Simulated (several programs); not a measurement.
CdMoO₄ (I4_1/a) from semi-empirical methods to plane-wave DFT

A 12-atom cell of CdMoO₄ started from a crystallographic database, relaxed with r2SCAN+rVV10 in the unnamed code, was computed with several methods. Space group I4_1/a (No. 88), tetragonal; conventional cell a = 5.140 Å, c = 11.110 Å, 12.23 Å³ an atom. Around Cd lie 8 O at 2.38–2.40 Å; around Mo lie 4 O at 1.78 Å; around O lie 1 Mo at 1.78 Å and 2 Cd at 2.38–2.40 Å. The values are computed, spin-unpolarised, and not measurements.

```cif
data_structure
_symmetry_space_group_name_H-M 'I4_1/a:1'
_symmetry_Int_Tables_number 88
_cell_length_a 5.1400
_cell_length_b 5.1400
_cell_length_c 11.1098
_cell_angle_alpha 90.000
_cell_angle_beta 90.000
_cell_angle_gamma 90.000
_cell_volume 293.52
loop_
_atom_site_label
_atom_site_type_symbol
_atom_site_symmetry_multiplicity
_atom_site_Wyckoff_symbol
_atom_site_fract_x
_atom_site_fract_y
_atom_site_fract_z
_atom_site_occupancy
Cd1 Cd 4 a 0.00000 0.50000 0.25000 1
Mo1 Mo 4 b 0.50000 0.00000 0.25000 1
O1 O 16 f 0.74387 0.84133 0.16300 1
```

Gaps and times are for a single point on this cell; volume and bulk modulus come from each method's own relaxation or energy curve at fixed shape, which is too stiff where a cell has free coordinates or axes. Times are rough, from shared hosts (Arm Neoverse V1), and each method has its own mesh and cell size. A double dagger marks a value from a curve with shape and coordinates held. A star marks a curve whose lowest point is an end point. PM6 (MOPAC), PM7 (MOPAC), GFN1-xTB (tblite), GFN2-xTB (tblite) treat a cluster of cells at its zone centre, which samples few k points: where these miss a band edge, the gap comes out too large for that reason alone. Gaps from k meshes are read at a limited set of points (mesh, symmetry points, PBE's band edges), so each method's own least gap may be somewhat smaller. xTB and the PM methods were fitted mostly to molecules, and can miss a solid's gap by electronvolts. Minimal bases can be far off for gaps. GLLB-SC's gap includes the derivative discontinuity. d marks a direct gap, i an indirect one (no mark: not told apart), a dash a value that wasn't computed or didn't pass its checks.

```json
{"method": "PBE-D3(BJ)", "kind": "semilocal", "gap (eV)": "–", "own volume (Å³/atom)": "12.57", "bulk modulus (GPa)": "–", "atoms computed": "12", "processor time": "–"}
{"method": "r2SCAN+rVV10", "kind": "semilocal", "gap (eV)": "–", "own volume (Å³/atom)": "12.23", "bulk modulus (GPa)": "–", "atoms computed": "12", "processor time": "–"}
{"method": "PBE-D4", "kind": "semilocal", "gap (eV)": "–", "own volume (Å³/atom)": "12.60", "bulk modulus (GPa)": "–", "atoms computed": "12", "processor time": "–"}
{"method": "GFN1-xTB (tblite)", "kind": "tight binding", "gap (eV)": "1.97", "own volume (Å³/atom)": "–", "bulk modulus (GPa)": "–", "atoms computed": "cluster", "processor time": "–"}
{"method": "light PBE (260 eV and a coarse mesh)", "kind": "light plane-wave", "gap (eV)": "2.43 i", "own volume (Å³/atom)": "–", "bulk modulus (GPa)": "–", "atoms computed": "12", "processor time": "8.4 s"}
{"method": "GFN2-xTB (tblite)", "kind": "tight binding", "gap (eV)": "1.68", "own volume (Å³/atom)": "11.48‡", "bulk modulus (GPa)": "99‡", "atoms computed": "cluster", "processor time": "–"}
{"method": "PM7 (MOPAC)", "kind": "semi-empirical", "gap (eV)": "8.83", "own volume (Å³/atom)": "–", "bulk modulus (GPa)": "–", "atoms computed": "cluster", "processor time": "–"}
{"method": "PM6 (MOPAC)", "kind": "semi-empirical", "gap (eV)": "4.51", "own volume (Å³/atom)": "–", "bulk modulus (GPa)": "–", "atoms computed": "cluster", "processor time": "–"}
{"method": "PBE", "kind": "semilocal", "gap (eV)": "2.40 i", "own volume (Å³/atom)": "–", "bulk modulus (GPa)": "–", "atoms computed": "12", "processor time": "–"}
{"method": "LDA", "kind": "semilocal", "gap (eV)": "2.28 i", "own volume (Å³/atom)": "–", "bulk modulus (GPa)": "–", "atoms computed": "12", "processor time": "–"}
{"method": "PBE/SZV (CP2K)", "kind": "small basis", "gap (eV)": "1.74 i", "own volume (Å³/atom)": "13.56*‡", "bulk modulus (GPa)": "166*‡", "atoms computed": "12", "processor time": "–"}
{"method": "r2SCAN", "kind": "semilocal", "gap (eV)": "2.82 i", "own volume (Å³/atom)": "–", "bulk modulus (GPa)": "–", "atoms computed": "12", "processor time": "–"}
{"method": "GLLB-SC (GPAW)", "kind": "model potential", "gap (eV)": "4.17", "own volume (Å³/atom)": "–", "bulk modulus (GPa)": "–", "atoms computed": "12", "processor time": "–"}
{"method": "PBE/DZVP (CP2K)", "kind": "small basis", "gap (eV)": "2.34 i", "own volume (Å³/atom)": "12.81‡", "bulk modulus (GPa)": "181‡", "atoms computed": "12", "processor time": "–"}
{"method": "LC-ωPBE", "kind": "hybrid", "gap (eV)": "9.25 i", "own volume (Å³/atom)": "–", "bulk modulus (GPa)": "–", "atoms computed": "12", "processor time": "–"}
{"method": "PBE0", "kind": "hybrid", "gap (eV)": "4.57 i", "own volume (Å³/atom)": "–", "bulk modulus (GPa)": "–", "atoms computed": "12", "processor time": "–"}
{"method": "HSE06", "kind": "hybrid", "gap (eV)": "3.82 i", "own volume (Å³/atom)": "–", "bulk modulus (GPa)": "–", "atoms computed": "12", "processor time": "–"}
{"method": "DDH-PBE0", "kind": "hybrid", "gap (eV)": "4.13 i", "own volume (Å³/atom)": "–", "bulk modulus (GPa)": "–", "atoms computed": "12", "processor time": "–"}
```

Against HSE06 (3.82 eV) and with closed or daggered gaps left aside, the nearest gap at the points sampled is that of DDH-PBE0 (+0.31 eV) and the farthest that of LC-ωPBE (+5.43 eV). HSE06 is only a yardstick of convenience, and nearness to it can be luck.

Spin-orbit coupling is left out.
